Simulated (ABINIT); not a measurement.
# HfS2 (P-3m1) in ABINIT: a series of runs, part 2 of 2

ABINIT 10.8.3 (patched build).

## (4) Relaxation of cell and atoms, PBEsol

Contents of run.abi:

```
# Pseudopotentials
pp_dirpath "./"
pseudos "Hf.upf, S.upf"

# Structure
acell 3*1.0
rprim
     6.8779684858     0.0000000000     0.0000000000
    -3.4389842429     5.9564954351     0.0000000000
     0.0000000000     0.0000000000    11.4433545989
ntypat 2
znucl 72 16
natom 3
typat 1 2 2
chkprim 0
chksymtnons 0
tolsym 1.0e-6
xred
            0.0            0.0            0.0
            1/3            2/3   0.2360479500
            2/3            1/3   0.7639520500

# Plane-wave basis
ecut 680.284656 eV
ecutsm 0.5

# k points
kptopt 1
ngkpt 6 6 4
nshiftk 1
shiftk 0.0 0.0 0.0

# Exchange and correlation
ixc -116133

# Bands and occupations
nband 16
occopt 3
tsmear 0.05 eV

# SCF cycle
nstep 80
tolvrs 1.0e-12

# Output
iomode 3
prteig 0
prtebands 0
prtwf 0
prtden 0

# Relaxation
ionmov 22
optcell 2
ntime 50
tolmxf 2.0e-5
dilatmx 1.08
```

Potentials or basis: PseudoDojo NC SR PBEsol v0.4.1 standard.

The run is started by

```
abinit run.abi > log 2>&1
```

run.abo:

```text
.Version 10.8.3 of ABINIT
 Symmetries : space group P-3 m 1 (#164); Bravais hP (primitive hexag.)
================================================================================
 Values of the parameters that define the memory need of the present run
     intxc =       0    ionmov =      22      iscf =       7    lmnmax =       8
     lnmax =       8     mgfft =      60  mpssoang =       4    mqgrid =    3001
     natom =       3  nloc_mem =       1    nspden =       1   nspinor =       1
    nsppol =       1      nsym =      12    n1xccc =    2501    ntypat =       2
    occopt =       3   xclevel =       2
       mpw =        3544          nfft =       77760          nkpt =          24
================================================================================
================================================================================

--------------------------------------------------------------------------------
------------- Echo of variables that govern the present computation ------------
[... 1657 lines left out ...]

== END DATASET(S) ==============================================================
================================================================================

 -outvars: echo values of variables after computation  --------
            acell      6.7983985641E+00  6.7983985641E+00  1.1232180340E+01 Bohr
           etotal     -7.8590601399E+01
            fcart     -1.3202350513E-29 -6.8601425605E-29 -0.0000000000E+00
                      -5.2809402053E-29 -9.1468567473E-29  7.1247345510E-06
                       6.6011752566E-29  1.6006999308E-28 -7.1247345510E-06
            rprim      1.0000000000E+00  0.0000000000E+00  0.0000000000E+00
                      -5.0000000000E-01  8.6602540378E-01  0.0000000000E+00
                       0.0000000000E+00  0.0000000000E+00  1.0000000000E+00
           strten      1.5932013261E-07  1.5932018226E-07 -5.0834112429E-08
                       0.0000000000E+00  0.0000000000E+00  0.0000000000E+00
           xangst     -2.7814833593E-27 -3.4306787674E-27  0.0000000000E+00
                      -5.7960860353E-16  2.0770508420E+00  1.4438465302E+00
                       1.7987787942E+00  1.0385254210E+00  4.4999673306E+00
             xred     -1.3237277103E-27 -1.1011377921E-27  0.0000000000E+00
                       3.3333333333E-01  6.6666666667E-01  2.4291583889E-01
                       6.6666666667E-01  3.3333333333E-01  7.5708416111E-01
 Calculation completed.
```

Results:

```
Free energy                            : -2138.5592 eV
Relaxed volume                         : 22.21 Å³/atom
Relaxed cell                           : a = 3.598 Å, b = 3.598 Å, c = 5.944 Å, α = 90.00°, β = 90.00°, γ = 120.00°
Space group after relaxing (to 0.05 Å) : P-3m1 (No. 164)
Energy gained by relaxing              : 3.6 meV/atom
Ionic steps                            : 14
Pressure after relaxing                : 0.0 GPa
Band gap on the k mesh                 : 0.98 eV, indirect (least direct gap 1.85 eV)
```

The path:
```tsv
step	energy change (eV)	largest force (eV/Å)	pressure (GPa)	volume (Å³)
1	0.0000	0.0504	-1.55	69.47
2	-0.0033	0.0070	-1.07	69.14
3	-0.0097	0.0440	0.04	67.84
4	-0.0098	0.0459	-0.25	67.62
5	-0.0100	0.0015	-0.06	67.65
6	-0.0100	0.0015	-0.05	67.64
7	-0.0078	0.1899	0.85	66.55
8	-0.0104	0.0119	0.00	67.37
9	-0.0106	0.0022	-0.03	67.18
10	-0.0108	0.0180	-0.09	66.71
11	-0.0108	0.0156	-0.08	66.69
12	-0.0108	0.0034	-0.03	66.64
13	-0.0108	0.0012	-0.02	66.63
14	-0.0108	0.0004	0.00	66.62
```

Final structure:
```cif
data_structure
_symmetry_space_group_name_H-M 'P 1'
_symmetry_Int_Tables_number 1
_cell_length_a 3.5976
_cell_length_b 3.5976
_cell_length_c 5.9438
_cell_angle_alpha 90.000
_cell_angle_beta 90.000
_cell_angle_gamma 120.000
_cell_volume 66.62
loop_
_atom_site_label
_atom_site_type_symbol
_atom_site_fract_x
_atom_site_fract_y
_atom_site_fract_z
_atom_site_occupancy
Hf1 Hf 0.00000 0.00000 0.00000 1
S1 S 0.33333 0.66667 0.24292 1
S2 S 0.66667 0.33333 0.75708 1
```

Caveat: spin-orbit coupling is left out, which moves the levels of the heavy elements; this functional lacks dispersion, which binds the layers, so the pressure and a relaxed spacing across them are unreliable.

## (5) Single point, PBEsol (cell relaxed)

Contents of run.abi:

```
# Pseudopotentials
pp_dirpath "./"
pseudos "Hf.upf, S.upf"

# Structure
acell 6.7983985627 6.7983985764 11.2321803312
rprim
     1.0000000000     0.0000000000     0.0000000000
    -0.5000000004     0.8660254036     0.0000000000
     0.0000000000     0.0000000000     1.0000000000
ntypat 2
znucl 72 16
natom 3
typat 1 2 2
xred
     0.0000000000     0.0000000000     0.0000000000
     0.3333333300     0.6666666700     0.2429158400
     0.6666666700     0.3333333300     0.7570841600
chkprim 0
chksymtnons 0
tolsym 1.0e-6

# Plane-wave basis
ecut 680.284656 eV

# k points
kptopt 1
ngkpt 6 6 4
nshiftk 1
shiftk 0.0 0.0 0.0

# Exchange and correlation
ixc -116133

# Bands and occupations
nband 16
occopt 3
tsmear 0.05 eV

# SCF cycle
nstep 100
tolvrs 1.0e-10

# Output
iomode 3
prtwf 0
prtden 0
prteig 0
prtebands 0
```

Potentials or basis: PseudoDojo NC SR PBEsol v0.4.1 standard.

The run is started by

```
abinit run.abi > log 2>&1
```

run.abo:

```text
.Version 10.8.3 of ABINIT
 Symmetries : space group P-3 m 1 (#164); Bravais hP (primitive hexag.)
================================================================================
 Values of the parameters that define the memory need of the present run
     intxc =       0    ionmov =       0      iscf =       7    lmnmax =       8
     lnmax =       8     mgfft =      54  mpssoang =       4    mqgrid =    3001
     natom =       3  nloc_mem =       1    nspden =       1   nspinor =       1
    nsppol =       1      nsym =      12    n1xccc =    2501    ntypat =       2
    occopt =       3   xclevel =       2
       mpw =        2701          nfft =       55296          nkpt =          24
================================================================================
================================================================================

--------------------------------------------------------------------------------
------------- Echo of variables that govern the present computation ------------
--------------------------------------------------------------------------------
 -outvars: echo values of preprocessed input variables --------
            acell      6.7983985627E+00  6.7983985764E+00  1.1232180331E+01 Bohr
              amu      1.78490000E+02  3.20660000E+01
          chkprim           0
      chksymtnons           0
             ecut      2.50000000E+01 Hartree
              ixc     -116133
         kptrlatt        6    0    0      0    6    0      0    0    4
          kptrlen      4.07903914E+01
            natom           3
            nband          16
            ngfft          32      32      54
             nkpt          24
            nstep         100
             nsym          12
           ntypat           2
           occopt           3
           prtden           0
        prtebands           0
           prteig           0
            prtwf           0
            rprim      1.0000000000E+00  0.0000000000E+00  0.0000000000E+00
                      -5.0000000040E-01  8.6602540360E-01  0.0000000000E+00
                       0.0000000000E+00  0.0000000000E+00  1.0000000000E+00
          spgroup         164
           tolsym      1.00000000E-06
[... 136 lines left out ...]
    2      0.00000000000000     0.00000000000000     0.00000676514682
    3     -0.00000000000000    -0.00000000000000    -0.00000676514682
 frms,max,avg= 3.1891208E-06 6.7651468E-06   0.000E+00  0.000E+00  0.000E+00 h/b

 cartesian forces (eV/Angstrom) at end:
    1     -0.00000000000000    -0.00000000000000    -0.00000000000000
    2      0.00000000000000     0.00000000000000     0.00034787783662
    3     -0.00000000000000    -0.00000000000000    -0.00034787783662
 frms,max,avg= 1.6399118E-04 3.4787784E-04   0.000E+00  0.000E+00  0.000E+00 e/A
 length scales=  6.798398562700  6.798398576400 11.232180331200 bohr
              =  3.597557587576  3.597557594826  5.943813855992 angstroms
 Fermi (or HOMO) energy (hartree) =   0.19576   Average Vxc (hartree)=  -0.36977
 Eigenvalues (hartree) for nkpt=  24  k points:
 kpt#   1, nband= 16, wtk=  0.00694, kpt=  0.0000  0.0000  0.0000 (reduced coord)
  -2.09776   -0.94644   -0.94207   -0.94207   -0.30580   -0.24112   -0.00049    0.07559
   0.07559    0.17642    0.17730    0.17730    0.24973    0.24973    0.27115    0.37882
      occupation numbers for kpt#   1
   2.00000    2.00000    2.00000    2.00000    2.00000    2.00000    2.00000    2.00000
   2.00000    1.99995    1.99991    1.99991    0.00000    0.00000    0.00000    0.00000
 prteigrs : prtvol=0 or 1, do not print more k-points.

--- !EnergyTerms
iteration_state     : {dtset: 1, }
comment             : Components of total free energy in Hartree
kinetic             :  2.21232834085419E+01
hartree             :  1.75192883272962E+01
xc                  : -2.04698434944944E+01
Ewald energy        : -4.80274959408710E+01
psp_core            :  2.10476626667349E+00
local_psp           : -5.75533667346734E+01
non_local_psp       :  5.71272450783924E+00
internal            : -7.85906436596880E+01
'-kT*entropy'       : -1.45549216641690E-07
total_energy        : -7.85906438052372E+01
total_energy_eV     : -2.13856036390462E+03
band_energy         : -9.87713848250464E+00
...

 Cartesian components of stress tensor (hartree/bohr^3)
  sigma(1 1)=  6.45230586E-06  sigma(3 2)=  0.00000000E+00
  sigma(2 2)=  6.45228897E-06  sigma(3 1)=  0.00000000E+00
  sigma(3 3)=  6.37330646E-06  sigma(2 1)=  7.61973193E-12

-Cartesian components of stress tensor (GPa)         [Pressure= -1.8906E-01 GPa]
- sigma(1 1)=  1.89833392E-01  sigma(3 2)=  0.00000000E+00
- sigma(2 2)=  1.89832895E-01  sigma(3 1)=  0.00000000E+00
- sigma(3 3)=  1.87509150E-01  sigma(2 1)=  2.24180253E-07

== END DATASET(S) ==============================================================
================================================================================

 -outvars: echo values of variables after computation  --------
            acell      6.7983985627E+00  6.7983985764E+00  1.1232180331E+01 Bohr
           etotal     -7.8590643805E+01
            fcart     -5.7456629445E-26 -2.5367282765E-26 -0.0000000000E+00
                       8.4495043302E-26  1.3854439012E-25  6.7651468223E-06
                      -2.7038413857E-26 -1.1317710735E-25 -6.7651468223E-06
            rprim      1.0000000000E+00  0.0000000000E+00  0.0000000000E+00
                      -5.0000000040E-01  8.6602540360E-01  0.0000000000E+00
                       0.0000000000E+00  0.0000000000E+00  1.0000000000E+00
           strten      6.4523058634E-06  6.4522889656E-06  6.3733064578E-06
                       0.0000000000E+00  0.0000000000E+00  7.6197319337E-12
           xangst      0.0000000000E+00  0.0000000000E+00  0.0000000000E+00
                      -3.3759245640E-09  2.0770508454E+00  1.4438465356E+00
                       1.7987787921E+00  1.0385254227E+00  4.4999673204E+00
             xred      0.0000000000E+00  0.0000000000E+00  0.0000000000E+00
                       3.3333333333E-01  6.6666666667E-01  2.4291584000E-01
                       6.6666666667E-01  3.3333333333E-01  7.5708416000E-01
 Calculation completed.
```

Results:

```
Free energy                                           : -2138.5604 eV
Pressure                                              : -0.2 GPa
Band gap on the k mesh                                : 0.98 eV, indirect (least direct gap 1.85 eV)
Valence electrons inside the program's atomic spheres : Hf 8.36; S 3.94
```

Levels at points of the mesh, in eV from the valence-band top:
```csv
k point,band 10,band 11,band 12,band 13,band 14,band 15
"(0.00, 0.00, 0.00)",-0.02,0.00,0.00,1.97,1.97,2.55
"(0.50, 0.00, 0.00)",-2.48,-1.94,-1.25,1.16,4.14,4.19
"(0.00, 0.00, 0.50)",-1.84,-0.12,-0.12,1.93,1.93,2.88
"(0.50, 0.00, 0.50)",-2.42,-1.02,-0.91,0.98,4.12,4.23
```

Caveat: spin-orbit coupling is left out, which moves the levels of the heavy elements; this functional lacks dispersion, which binds the layers, so the pressure and a relaxed spacing across them are unreliable. A k mesh can miss the band edges.

## (6) Overview

| task | level | potentials or basis | cell | cell freedom (optcell) | optimiser (ionmov) | cutoff smearing ecutsm (Ha) | force stop (Ha/bohr) | gap on the mesh (eV) | pressure (GPa) | largest force (eV/Å) |
| --- | --- | --- | --- | --- | --- | --- | --- | --- | --- | --- |
| single point | PBEsol | PseudoDojo NC SR PBEsol v0.4.1 standard | as given | - | - | - | - | 1.14 | -1.7 | 0.05 |
| single point | PBE | PseudoDojo NC SR PBE v0.4.1 standard | as given | - | - | - | - | 1.24 | - | 0.19 |
| relaxation of cell and atoms | PBEsol | PseudoDojo NC SR PBEsol v0.4.1 standard | relaxed | 2 | 22 | 0.5 | 2e-05 | 0.98 | 0.0 | - |
| single point | PBEsol | PseudoDojo NC SR PBEsol v0.4.1 standard | cell relaxed | - | - | - | - | 0.98 | -0.2 | - |

Alike in all rows: no spin polarisation; k mesh 6 × 6 × 4; cutoff (eV) 680; smearing fermi-dirac 0.05 eV.

Caveats: spin-orbit coupling is left out, which moves the levels of the heavy elements; this functional lacks dispersion, which binds the layers, so the pressure and a relaxed spacing across them are unreliable.

Total energies depend on the potentials used, so only differences within one code and one set of settings carry meaning.

## (7) Comparison with measurements

Step 2. A measured gap of HfS2 is 1.96 eV (indirect; quoted in “Stress-Tuned Optical Transitions in Layered 1T-MX2 (M=Hf, Zr, Sn; X=S, Se) Crystals”, 2022, pmc:9565717); the calculated 1.14 eV misses it by -0.82 eV. Spin-orbit coupling on Hf is left out. The value is that of PBEsol on a finite k mesh, which can miss the band edges, without temperature or zero-point motion. Semilocal functionals fall short of measured gaps as a rule. The cell is a database's relaxed one, not the measured one, which moves gaps too.

Step 3. Measured gap of HfS2: 1.96 eV (indirect; quoted in “Stress-Tuned Optical Transitions in Layered 1T-MX2 (M= Hf, Zr, Sn; X= S, Se) Crystals”, 2022, arxiv:2210.12074). This calculation gives 1.24 eV (-0.72 eV). Spin-orbit coupling on Hf is left out. The value is that of PBE on a finite k mesh, which can miss the band edges, without temperature or zero-point motion. Semilocal functionals fall short of measured gaps as a rule. The cell is a database's relaxed one, not the measured one, which moves gaps too.
